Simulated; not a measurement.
BaPbO3: field gradients at two levels of theory

Cell: a COD entry, ions relaxed with PBE at fixed cell.

Space group Imma (No. 74); a = 6.0070, b = 8.4760, c = 6.0630 Å.

| site | Wyckoff | site symmetry | x | y | z |
| --- | --- | --- | --- | --- | --- |
| Ba | 4e | mm2 | 0.5000 | 0.7500 | 0.4938 |
| Pb | 4b | 2/m.. | 0.0000 | 0.0000 | 0.5000 |
| O5 | 8g | .2. | 0.2500 | 0.9574 | 0.2500 |
| O9 | 4e | mm2 | 0.0000 | 0.2500 | 0.4253 |

One atom of each set is listed; the run and its k-mesh use a cell of 10 atoms with edges of 6.01, 6.01, 6.01 Å.

First run. The numbers come from a DFT calculation (PBE, plane waves and PAW, scalar-relativistic, 420 eV cutoff, Γ-centred 7×7×7 k-points, Fermi–Dirac smearing 0.02 eV).

```csv
site,V_zz (10²¹ V/m²),η
Ba,-6.86,0.65
Pb,-2.43,0.31
O5,12.27,0.11
O9,12.04,0.10
```

Second run. The same atoms and settings, except that the functional is LDA.

(1) What does the second run give?

## Answers

(1) 

```csv
site,V_zz,η,change of V_zz
Ba,-6.93,0.63,-0.07
Pb,-2.45,0.27,-0.02
O5,12.15,0.12,-0.12
O9,11.90,0.10,-0.14
```

The largest change of V_zz is on O9, from 12.04 to 11.90. In per cent, |V_zz| changes by +1 on Ba, +1 on Pb, -1 on O (all sites that start above 0.5).

Spin–orbit coupling is left out, which by the program's warning shifts gradients at and beside heavy atoms such as Pb by some per cent, and by up to a factor of two. With a gap of 0.3 eV on this mesh, the gradients can still move by some per cent as the k-mesh gets denser.
For the first run: At this cell the PBE pressure is 7 GPa, so with PBE the cell would grow if it were relaxed.

Of two timed runs behind this (inputs of 10 atoms), the shorter took 7.8 s of wall time and the longer 29 s, on 4 threads of Intel Xeon 6975P-C (Granite Rapids). Launch command: `dft run input.yaml --threads 4 --pin off --max-ram 8192MiB --backend cpu --events-out ev --progress --plain --runs-dir out`. The hosts were shared with other jobs. The program was a development build.
